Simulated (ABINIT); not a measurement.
Input of an ABINIT 10.8.3 (patched build) run:

File run.abi:

```
# Datasets: one volume each
ndtset 7
getwfk -1
scalecart1 3*0.9795861087
scalecart2 3*0.9864848297
scalecart3 3*0.9932883884
scalecart4 3*1.0000000000
scalecart5 3*1.0066227096
scalecart6 3*1.0131594038
scalecart7 3*1.0196128224

# Pseudopotentials
pp_dirpath "./"
pseudos "Ir.GGA_PBE-JTH.xml, P.GGA_PBE-JTH.xml"

# Structure
acell 3*1.0
rprim
     0.0000000000     5.2298170499     5.2298170499
     5.2298170499     0.0000000000     5.2298170499
     5.2298170499     5.2298170499     0.0000000000
ntypat 2
znucl 77 15
natom 3
typat 1 1 2
xred
     0.7500000000     0.7500000000     0.7500000000
     0.2500000000     0.2500000000     0.2500000000
     0.0000000000     0.0000000000     0.0000000000

# Plane-wave basis
ecut 544.227725 eV
pawecutdg 40.0

# k points
kptopt 1
ngkpt 8 8 8
nshiftk 1
shiftk 0.0 0.0 0.0

# Exchange and correlation
ixc 15

# Bands and occupations
nband 22
occopt 3
tsmear 0.00183747

# SCF cycle
nstep 100
tolvrs 1.0e-9

# Output
iomode 3
prtwf 1
prtden 0
prteig 0
prtebands 0
```

Potentials or basis: JTH PAW PBE v2.0.

Run with:

```sh
$ abinit run.abi > log 2>&1
```

Task: Predict the equilibrium volume.

Result: 14.70 Å³/atom.

Task: Predict the bulk modulus.

Result: 268 GPa.

Task: What does it give for the pressure derivative of the bulk modulus?

Result: 4.9.

Energy against volume, from the lowest point:
| volume (Å³/atom) | energy (meV/atom) |
| --- | --- |
| 13.283 | 139.51 |
| 13.566 | 85.75 |
| 13.848 | 46.39 |
| 14.131 | 19.86 |
| 14.414 | 4.84 |
| 14.696 | 0.00 |
| 14.979 | 4.26 |

Caveat: pressures at fixed basis lie under the slope of the energies; the PAW data sets were made with another functional, which shifts forces and pressure a little. RPBE and its kin give volumes clearly too large for solids.

Time and hardware: the RPBE equation of state behind this (3 atoms in its input) took 3.2 min on one thread of Arm Neoverse V1. The host was shared with other jobs.
